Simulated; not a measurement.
## NaInSe2: input, output and frames of a trajectory

Method: DFT PBEsol, scalar-relativistic, plane waves, PAW. Cutoff 420 eV, shifted (0.5, 0.5, 0.5 steps) 2×2×2 k-points, Fermi–Dirac smearing of 0.069 eV. The mesh is coarse. No spin polarisation.

16 atoms, starting at 1.02 times the perfect crystal's volume (space group R-3m, the cell as given, not relaxed at this level); Langevin thermostat at 800 K (friction 0.02 fs⁻¹), fixed cell; 19 steps of 12 fs. The run is short and not equilibrated. The time step is too long for these atoms, so the motion is inaccurate.

Self-consistency was reached.

The run took 2.1 min on 4 threads of Intel(R) Xeon(R) Platinum 8259CL CPU @ 2.50GHz (Skylake/Cascade Lake), on a shared host, peak memory 1.4 GiB.

Command:
```bash
dft run input.yaml --threads 4 --pin off --max-ram 5120MiB --backend cpu --events-out ev --progress --plain --runs-dir out
```

Input:
```yaml
crystal:
  lattice:
    - [-7.996616991, 0.0, 0.0]
    - [-3.9983084955, 6.9252734585, 0.0]
    - [-3.9983084955, 2.3084244862, -7.0094461122]
  atoms:
    - { symbol: Na, position: [0.0, 0.5, 0.5] }
    - { symbol: Na, position: [0.0, 0.0, 0.5] }
    - { symbol: Na, position: [0.5, 0.5, 0.5] }
    - { symbol: Na, position: [0.5, 0.0, 0.5] }
    - { symbol: In, position: [0.5, 0.0, 0.0] }
    - { symbol: In, position: [0.5, 0.5, 0.0] }
    - { symbol: In, position: [0.0, 0.0, 0.0] }
    - { symbol: In, position: [0.0, 0.5, 0.0] }
    - { symbol: Se, position: [0.76, 0.26, 0.22] }
    - { symbol: Se, position: [0.76, 0.76, 0.22] }
    - { symbol: Se, position: [0.26, 0.26, 0.22] }
    - { symbol: Se, position: [0.26, 0.76, 0.22] }
    - { symbol: Se, position: [0.24, 0.74, 0.78] }
    - { symbol: Se, position: [0.24, 0.24, 0.78] }
    - { symbol: Se, position: [0.74, 0.74, 0.78] }
    - { symbol: Se, position: [0.74, 0.24, 0.78] }
basis:
  ecutwfc: 420
kpoints:
  mp_grid: { grid: [2, 2, 2], shift: [0.5, 0.5, 0.5] }
hamiltonian:
  xc: pbesol
scf:
  occupations: { method: fermi_dirac, width: 0.0689 }
  lower_state_search: "off"
  convergence: { dr2_threshold: 1.0e-07 }
output:
  forces: true
  stress: true
md:
  timestep: 12.0
  n_steps: 19
  ensemble: nvt_langevin
  temperature: 800.0
  initial_velocities: maxwell_boltzmann
  seed: 87505
  friction: 0.02
```

Output (its end):
```
...
SCF converged after 8 iterations
Free energy (F): -71410.425862 eV
Harris-Foulkes:  -71410.425862 eV  (|F-HF|=9.53e-9)
Internal energy: -71410.425843 eV  (E = F + TS)
E sigma→0 (E₀):  -71410.425853 eV
Entropy (-TS):   -0.000019 eV (-0.001 meV/atom)
Fermi energy:    7.554226 eV
--- Per-component energies (eV) ---
  E_band       = -4065.866401
  E_kinetic    = 2415.743977
  E_local      = -30245.739823  (includes V_loc(G=0)·N_el)
  E_nonlocal   = -2801.890587
  E_hartree    = 13792.824235
  E_xc         = -1835.847064
  E_vxc        = -1385.868733  (∫ρ·V_xc dr)
  E_paw        = -32299.421970  (= ΣΔE_a)
  E_vpaw       = 366.244543  (= ΣTr[D̂ρ^β])
  E_aug_tail   = -0.004763  (compensation charges beyond the density's cutoff)
  E_ewald      = -20445.319837
  E_core_change = 9.229989  (= ΣΔE_core)
  E_smearing   = -0.000019  (= −TS)
  E_closure    = -0.000000  (closes the sum)
  Σ components = -71410.425862   (vs F -71410.425862, Δ=0.00e0)
--- Forces (eV/Å), atoms counted from 1 ---
  atom   1  Na    -0.23596341    -0.73957983     0.45032650
  atom   2  Na     0.04223825    -0.27375220    -0.32520824
  atom   3  Na    -0.10892063    -0.90721301     0.56554481
  atom   4  Na    -0.19769015     0.09578286     0.10052701
  atom   5  In    -0.01243689     0.04448571    -0.30231240
  atom   6  In     0.70920982     0.06191530    -0.94161512
  atom   7  In    -0.20007853     0.06700564    -0.53273394
  atom   8  In    -0.06968653    -0.13620521    -0.16212085
  atom   9  Se     0.22916543    -0.13344962     0.41606591
  atom  10  Se     0.43090583    -0.03261810    -0.00501843
  atom  11  Se    -0.07962278     0.18891020     0.18758912
  atom  12  Se     0.51332779     0.56944990    -0.27392506
  atom  13  Se     0.20904672    -0.03902692    -0.54410326
  atom  14  Se    -0.21057479    -0.08575564     0.78945739
  atom  15  Se    -0.97197067     1.25320249    -0.23654468
  atom  16  Se    -0.04698837     0.06691788     0.81413275
  max |Σ_I F_I| component: 6.95e-5 eV/Å
--- Stress (GPa, compression-positive) ---
       -0.014166       0.544736      -1.128435
        0.544737       1.040854      -0.651042
       -1.128435      -0.651042       1.431350
  P = ⅓ Tr σ = 0.8193 GPa (8.193 kbar)
--- MD trajectory: 19 steps, t = 0.0 → 228.0 fs ---
  final state: T = 828.3 K   F+E_penalty+E_count = -71410.42586218 eV   E_kin = 1.713026 eV
```

Frames along the run (Å, eV/Å; dE is the potential energy from the first frame):

```xyz
16
Lattice="-7.997 0.000 0.000 -3.998 6.925 0.000 -3.998 2.308 -7.009" Properties=species:S:1:pos:R:3:forces:R:3 pbc="T T T" time_fs=0.00 dE_eV=0.0000 T_K=750
Na   -3.998    4.617   -3.505    0.000    0.000    0.000
Na   -1.999    1.154   -3.505    0.000    0.000    0.000
Na   -7.997    4.617   -3.505    0.000    0.000    0.000
Na   -5.997    1.154   -3.505    0.000    0.000    0.000
In   -3.998    0.000    0.000    0.000    0.000    0.000
In   -5.997    3.463    0.000    0.000    0.000    0.000
In    0.000    0.000    0.000    0.000    0.000    0.000
In   -1.999    3.463    0.000    0.000    0.000    0.000
Se   -7.997    2.308   -1.542   -0.020    0.012    0.057
Se   -9.996    5.771   -1.542   -0.020    0.012    0.057
Se   -3.998    2.308   -1.542   -0.020    0.012    0.057
Se   -5.997    5.771   -1.542   -0.020    0.012    0.057
Se   -7.997    6.925   -5.467    0.020   -0.012   -0.057
Se   -5.997    3.463   -5.467    0.020   -0.012   -0.057
Se  -11.995    6.925   -5.467    0.020   -0.012   -0.057
Se   -9.996    3.463   -5.467    0.020   -0.012   -0.057
16
Lattice="-7.997 0.000 0.000 -3.998 6.925 0.000 -3.998 2.308 -7.009" Properties=species:S:1:pos:R:3:forces:R:3 pbc="T T T" time_fs=12.00 dE_eV=0.0990 T_K=630
Na   -4.053    4.612   -3.601    0.146   -0.071    0.119
Na   -2.006    1.192   -3.495   -0.020   -0.008   -0.011
Na   -7.908    4.666   -3.457   -0.133   -0.067   -0.104
Na   -5.972    1.126   -3.431   -0.010    0.032   -0.140
In   -3.982    0.040   -0.028   -0.031   -0.236    0.106
In   -6.044    3.467   -0.014    0.195   -0.111    0.332
In   -0.024   -0.013   -0.004    0.274    0.049    0.213
In   -1.974    3.509    0.000   -0.094   -0.126    0.071
Se   -7.982    2.302   -1.543   -0.071   -0.008    0.081
Se   -9.975    5.752   -1.545   -0.054    0.053    0.041
Se   -4.002    2.302   -1.527    0.032    0.196   -0.099
Se   -5.961    5.748   -1.558   -0.139    0.099    0.148
Se   -7.988    6.916   -5.469   -0.112    0.059   -0.115
Se   -6.008    3.488   -5.487    0.104   -0.164   -0.076
Se  -12.015    6.899   -5.391    0.218    0.140   -0.418
Se   -9.907    3.417   -5.454   -0.304    0.165   -0.149
16
Lattice="-7.997 0.000 0.000 -3.998 6.925 0.000 -3.998 2.308 -7.009" Properties=species:S:1:pos:R:3:forces:R:3 pbc="T T T" time_fs=36.00 dE_eV=0.5676 T_K=440
Na   -4.029    4.637   -3.773    0.270   -0.328    0.399
Na   -1.998    1.229   -3.561   -0.085   -0.058    0.195
Na   -7.750    4.711   -3.429   -0.338   -0.165   -0.133
Na   -5.949    1.061   -3.354   -0.039    0.124   -0.311
In   -3.946    0.070   -0.020   -0.112   -0.026   -0.053
In   -6.050    3.497   -0.054    0.290   -0.441    0.500
In   -0.054   -0.032   -0.048    0.731    0.290    0.700
In   -1.947    3.601    0.033   -0.330   -0.550   -0.344
Se   -7.934    2.262   -1.524   -0.242    0.154    0.052
Se   -9.890    5.767   -1.539   -0.140   -0.083    0.029
Se   -4.065    2.325   -1.568    0.355    0.204    0.010
Se   -5.872    5.764   -1.565   -0.500    0.081   -0.058
Se   -8.018    6.881   -5.501   -0.193    0.331   -0.023
Se   -6.033    3.570   -5.512    0.288   -0.475   -0.154
Se  -12.060    6.854   -5.372    0.706    0.468   -0.430
Se   -9.772    3.338   -5.366   -0.660    0.473   -0.379
16
Lattice="-7.997 0.000 0.000 -3.998 6.925 0.000 -3.998 2.308 -7.009" Properties=species:S:1:pos:R:3:forces:R:3 pbc="T T T" time_fs=48.00 dE_eV=0.8314 T_K=550
Na   -3.998    4.613   -3.803    0.331   -0.328    0.433
Na   -1.948    1.219   -3.561   -0.132   -0.025    0.197
Na   -7.636    4.706   -3.475   -0.561   -0.121   -0.004
Na   -5.941    0.997   -3.351   -0.069    0.214   -0.391
In   -3.928    0.095   -0.014   -0.217    0.004   -0.119
In   -6.034    3.505   -0.076    0.133   -0.568    0.494
In   -0.077   -0.029   -0.075    0.951    0.350    0.817
In   -1.936    3.628    0.050   -0.404   -0.514   -0.636
Se   -7.918    2.248   -1.517   -0.378    0.237    0.005
Se   -9.859    5.807   -1.552   -0.132   -0.402    0.220
Se   -4.130    2.329   -1.599    0.665    0.137    0.014
Se   -5.833    5.748   -1.590   -0.679    0.197   -0.142
Se   -8.061    6.876   -5.552    0.010    0.451    0.183
Se   -6.040    3.612   -5.493    0.357   -0.648   -0.420
Se  -12.049    6.838   -5.393    0.789    0.589   -0.297
Se   -9.751    3.337   -5.350   -0.664    0.428   -0.353
16
Lattice="-7.997 0.000 0.000 -3.998 6.925 0.000 -3.998 2.308 -7.009" Properties=species:S:1:pos:R:3:forces:R:3 pbc="T T T" time_fs=72.00 dE_eV=1.2600 T_K=526
Na   -3.902    4.425   -3.832    0.096    0.032    0.335
Na   -1.816    1.251   -3.554   -0.241   -0.084    0.186
Na   -7.549    4.634   -3.553   -0.740    0.125    0.333
Na   -5.972    0.879   -3.430    0.044    0.327   -0.353
In   -3.945    0.160   -0.047   -0.304   -0.004   -0.242
In   -6.037    3.500   -0.087   -0.114   -0.573    0.448
In   -0.118   -0.040   -0.132    1.203    0.500    0.977
In   -1.895    3.657    0.076   -0.652   -0.459   -0.940
Se   -7.854    2.183   -1.543   -0.656    0.442    0.005
Se   -9.815    5.849   -1.544   -0.130   -0.721    0.273
Se   -4.237    2.392   -1.647    1.046   -0.249   -0.197
Se   -5.807    5.730   -1.591   -1.163    0.202   -0.766
Se   -8.122    6.920   -5.664    0.512    0.422    0.794
Se   -6.104    3.645   -5.533    0.764   -0.638   -0.584
Se  -12.008    6.854   -5.449    0.767    0.424    0.153
Se   -9.765    3.390   -5.332   -0.431    0.255   -0.422
16
Lattice="-7.997 0.000 0.000 -3.998 6.925 0.000 -3.998 2.308 -7.009" Properties=species:S:1:pos:R:3:forces:R:3 pbc="T T T" time_fs=84.00 dE_eV=1.3336 T_K=572
Na   -3.813    4.318   -3.798   -0.195    0.307    0.232
Na   -1.760    1.311   -3.494   -0.259   -0.238    0.100
Na   -7.529    4.642   -3.506   -0.666    0.056    0.141
Na   -5.909    0.854   -3.495   -0.014    0.332   -0.219
In   -3.981    0.187   -0.086   -0.123   -0.016   -0.075
In   -6.044    3.495   -0.092   -0.317   -0.517    0.579
In   -0.113   -0.045   -0.149    1.023    0.694    0.775
In   -1.911    3.668    0.084   -0.477   -0.497   -0.794
Se   -7.837    2.175   -1.583   -0.546    0.354    0.153
Se   -9.808    5.847   -1.534   -0.204   -0.622    0.060
Se   -4.234    2.459   -1.655    1.061   -0.539   -0.201
Se   -5.837    5.712   -1.575   -1.067    0.434   -0.862
Se   -8.127    6.964   -5.708    0.562    0.213    1.069
Se   -6.134    3.642   -5.574    0.798   -0.495   -0.425
Se  -11.998    6.855   -5.451    0.637    0.285    0.160
Se   -9.775    3.393   -5.307   -0.212    0.250   -0.694
16
Lattice="-7.997 0.000 0.000 -3.998 6.925 0.000 -3.998 2.308 -7.009" Properties=species:S:1:pos:R:3:forces:R:3 pbc="T T T" time_fs=108.00 dE_eV=1.5584 T_K=416
Na   -3.703    4.224   -3.768   -0.637    0.723    0.151
Na   -1.738    1.327   -3.298   -0.557   -0.440   -0.378
Na   -7.579    4.705   -3.326   -0.644   -0.327   -0.680
Na   -5.890    0.926   -3.562    0.026    0.271   -0.121
In   -4.013    0.191   -0.145   -0.028    0.023    0.157
In   -6.084    3.469   -0.088   -0.210   -0.416    0.657
In   -0.036   -0.064   -0.154    0.284    0.875    0.106
In   -1.962    3.656    0.078    0.275   -0.437   -0.561
Se   -7.861    2.149   -1.677    0.099    0.358    0.784
Se   -9.796    5.843   -1.565   -0.333   -0.456   -0.086
Se   -4.190    2.571   -1.672    0.687   -0.911    0.100
Se   -5.965    5.680   -1.558   -0.048    0.988   -0.233
Se   -8.037    7.016   -5.766   -0.095   -0.119    1.435
Se   -6.170    3.611   -5.678    0.850   -0.170    0.206
Se  -11.934    6.868   -5.433    0.073   -0.052   -0.173
Se   -9.772    3.366   -5.216    0.258    0.091   -1.364
16
Lattice="-7.997 0.000 0.000 -3.998 6.925 0.000 -3.998 2.308 -7.009" Properties=species:S:1:pos:R:3:forces:R:3 pbc="T T T" time_fs=120.00 dE_eV=1.4148 T_K=652
Na   -3.720    4.255   -3.794   -0.679    0.714    0.205
Na   -1.837    1.304   -3.266   -0.465   -0.426   -0.393
Na   -7.639    4.646   -3.331   -0.476   -0.221   -0.607
Na   -5.891    0.974   -3.558    0.014    0.222   -0.161
In   -4.019    0.217   -0.159   -0.153   -0.246   -0.009
In   -6.114    3.452   -0.075   -0.011   -0.213    0.544
In    0.014   -0.044   -0.162   -0.028    0.533    0.103
In   -2.002    3.648    0.065    0.631   -0.425   -0.550
Se   -7.885    2.167   -1.719    0.111    0.286    0.838
Se   -9.820    5.857   -1.581   -0.252   -0.411   -0.018
Se   -4.183    2.582   -1.669    0.530   -0.742    0.116
Se   -6.009    5.688   -1.553    0.157    0.869   -0.136
Se   -7.980    7.010   -5.728   -0.494    0.150    1.215
Se   -6.178    3.580   -5.718    1.069    0.015    0.447
Se  -11.902    6.878   -5.441   -0.190   -0.127   -0.198
Se   -9.772    3.378   -5.210    0.238    0.024   -1.395
16
Lattice="-7.997 0.000 0.000 -3.998 6.925 0.000 -3.998 2.308 -7.009" Properties=species:S:1:pos:R:3:forces:R:3 pbc="T T T" time_fs=144.00 dE_eV=1.0466 T_K=570
Na   -3.832    4.310   -3.813   -0.403    0.655    0.068
Na   -2.067    1.251   -3.218   -0.010   -0.301   -0.401
Na   -7.714    4.469   -3.514   -0.158    0.238   -0.085
Na   -5.781    1.058   -3.596   -0.241    0.040   -0.192
In   -4.053    0.253   -0.163    0.135   -0.680    0.016
In   -6.141    3.432   -0.074    0.121    0.156    0.479
In    0.082    0.014   -0.209   -0.522   -0.060    0.396
In   -2.058    3.633   -0.006    0.855   -0.248   -0.327
Se   -7.896    2.214   -1.771   -0.111    0.052    0.609
Se   -9.938    5.839   -1.632    0.187   -0.206   -0.043
Se   -4.177    2.562   -1.690    0.339   -0.435    0.289
Se   -6.077    5.715   -1.556    0.123    0.596   -0.149
Se   -7.915    6.990   -5.631   -0.679    0.485    0.536
Se   -6.114    3.608   -5.712    0.838   -0.227    0.032
Se  -11.893    6.892   -5.496   -0.342   -0.029   -0.075
Se   -9.781    3.416   -5.268   -0.132   -0.036   -1.152
16
Lattice="-7.997 0.000 0.000 -3.998 6.925 0.000 -3.998 2.308 -7.009" Properties=species:S:1:pos:R:3:forces:R:3 pbc="T T T" time_fs=156.00 dE_eV=0.9669 T_K=656
Na   -3.878    4.380   -3.862   -0.281    0.517    0.185
Na   -2.119    1.241   -3.214    0.104   -0.269   -0.439
Na   -7.700    4.479   -3.632   -0.189    0.192    0.091
Na   -5.709    1.058   -3.591   -0.404    0.013   -0.257
In   -4.058    0.247   -0.185    0.241   -0.803    0.238
In   -6.117    3.415   -0.104   -0.144    0.229    0.688
In    0.080    0.038   -0.235   -0.572   -0.207    0.604
In   -2.068    3.633   -0.052    0.876   -0.163   -0.168
Se   -7.915    2.197   -1.768   -0.123    0.294    0.249
Se  -10.002    5.832   -1.658    0.363   -0.254   -0.139
Se   -4.201    2.533   -1.673    0.554   -0.261   -0.046
Se   -6.095    5.705   -1.546    0.081    0.634   -0.337
Se   -7.915    6.981   -5.620   -0.548    0.427    0.362
Se   -6.045    3.624   -5.734    0.495   -0.403   -0.087
Se  -11.885    6.871   -5.551   -0.363    0.119    0.026
Se   -9.817    3.405   -5.330   -0.088   -0.067   -0.969
16
Lattice="-7.997 0.000 0.000 -3.998 6.925 0.000 -3.998 2.308 -7.009" Properties=species:S:1:pos:R:3:forces:R:3 pbc="T T T" time_fs=180.00 dE_eV=1.0567 T_K=810
Na   -3.912    4.545   -3.859   -0.140    0.129    0.280
Na   -2.108    1.313   -3.163    0.035   -0.323   -0.548
Na   -7.734    4.708   -3.895   -0.119   -0.064    0.261
Na   -5.673    1.113   -3.632   -0.502   -0.008   -0.224
In   -4.001    0.194   -0.232    0.131   -0.771    0.336
In   -6.096    3.343   -0.128   -0.540    0.524    0.889
In    0.113    0.034   -0.262   -0.944    0.157    0.662
In   -2.038    3.613   -0.129    0.653    0.204   -0.016
Se   -7.929    2.218   -1.790   -0.060    0.390   -0.080
Se  -10.115    5.818   -1.671    1.013   -0.442   -0.702
Se   -4.234    2.502   -1.642    0.954   -0.261   -0.624
Se   -6.133    5.649   -1.551    0.046    0.688   -0.576
Se   -7.923    7.045   -5.655   -0.214    0.014    0.311
Se   -5.932    3.651   -5.861   -0.016   -0.675    0.451
Se  -11.863    6.775   -5.561   -0.381    0.538   -0.071
Se   -9.876    3.383   -5.499    0.086   -0.100   -0.350
16
Lattice="-7.997 0.000 0.000 -3.998 6.925 0.000 -3.998 2.308 -7.009" Properties=species:S:1:pos:R:3:forces:R:3 pbc="T T T" time_fs=192.00 dE_eV=1.1213 T_K=844
Na   -3.904    4.619   -3.861   -0.142   -0.223    0.435
Na   -2.090    1.329   -3.180   -0.051   -0.301   -0.535
Na   -7.764    4.911   -3.967   -0.097   -0.390    0.313
Na   -5.729    1.184   -3.683   -0.419    0.030   -0.118
In   -3.971    0.136   -0.246   -0.034   -0.453    0.192
In   -6.119    3.320   -0.115   -0.110    0.353    0.441
In    0.107    0.027   -0.273   -0.900    0.302    0.434
In   -2.003    3.601   -0.146    0.363    0.435   -0.197
Se   -7.943    2.260   -1.816    0.007    0.223   -0.052
Se  -10.139    5.787   -1.681    1.091   -0.355   -0.776
Se   -4.217    2.489   -1.637    0.730   -0.266   -0.552
Se   -6.151    5.611   -1.587    0.096    0.678   -0.467
Se   -7.935    7.073   -5.661   -0.123   -0.006    0.172
Se   -5.911    3.664   -5.934   -0.157   -0.918    0.906
Se  -11.842    6.711   -5.539   -0.501    0.963   -0.116
Se   -9.905    3.345   -5.573    0.246   -0.072   -0.080
16
Lattice="-7.997 0.000 0.000 -3.998 6.925 0.000 -3.998 2.308 -7.009" Properties=species:S:1:pos:R:3:forces:R:3 pbc="T T T" time_fs=216.00 dE_eV=1.2391 T_K=642
Na   -3.923    4.727   -3.759   -0.189   -0.717    0.538
Na   -2.085    1.367   -3.379   -0.065   -0.235   -0.353
Na   -7.813    5.137   -4.019   -0.072   -0.933    0.559
Na   -5.857    1.291   -3.759   -0.265    0.140    0.060
In   -3.947    0.030   -0.253    0.040    0.118   -0.126
In   -6.145    3.290   -0.066    0.784   -0.103   -0.800
In    0.042   -0.003   -0.286   -0.511    0.309   -0.205
In   -1.941    3.626   -0.165   -0.060   -0.097   -0.188
Se   -8.033    2.324   -1.850    0.215   -0.026    0.170
Se  -10.125    5.749   -1.727    0.665   -0.037   -0.440
Se   -4.135    2.407   -1.684    0.127    0.024   -0.018
Se   -6.204    5.521   -1.602    0.375    0.618   -0.431
Se   -7.960    7.138   -5.620    0.124    0.017   -0.362
Se   -5.890    3.619   -5.954   -0.337   -0.512    0.997
Se  -11.787    6.638   -5.493   -0.940    1.440   -0.004
Se   -9.889    3.293   -5.741    0.109   -0.007    0.602
16
Lattice="-7.997 0.000 0.000 -3.998 6.925 0.000 -3.998 2.308 -7.009" Properties=species:S:1:pos:R:3:forces:R:3 pbc="T T T" time_fs=228.00 dE_eV=1.2294 T_K=828
Na   -3.961    4.781   -3.664   -0.236   -0.740    0.450
Na   -2.130    1.412   -3.458    0.042   -0.274   -0.325
Na   -7.852    5.123   -4.034   -0.109   -0.907    0.566
Na   -5.903    1.335   -3.760   -0.198    0.096    0.101
In   -3.915    0.005   -0.253   -0.012    0.044   -0.302
In   -6.125    3.262   -0.055    0.709    0.062   -0.942
In   -0.003    0.014   -0.279   -0.200    0.067   -0.533
In   -1.938    3.627   -0.170   -0.070   -0.136   -0.162
Se   -8.078    2.349   -1.875    0.229   -0.133    0.416
Se  -10.113    5.768   -1.777    0.431   -0.033   -0.005
Se   -4.076    2.365   -1.706   -0.080    0.189    0.188
Se   -6.240    5.476   -1.636    0.513    0.569   -0.274
Se   -7.978    7.147   -5.607    0.209   -0.039   -0.544
Se   -5.915    3.558   -5.903   -0.211   -0.086    0.789
Se  -11.759    6.629   -5.461   -0.972    1.253   -0.237
Se   -9.868    3.258   -5.805   -0.047    0.067    0.814
```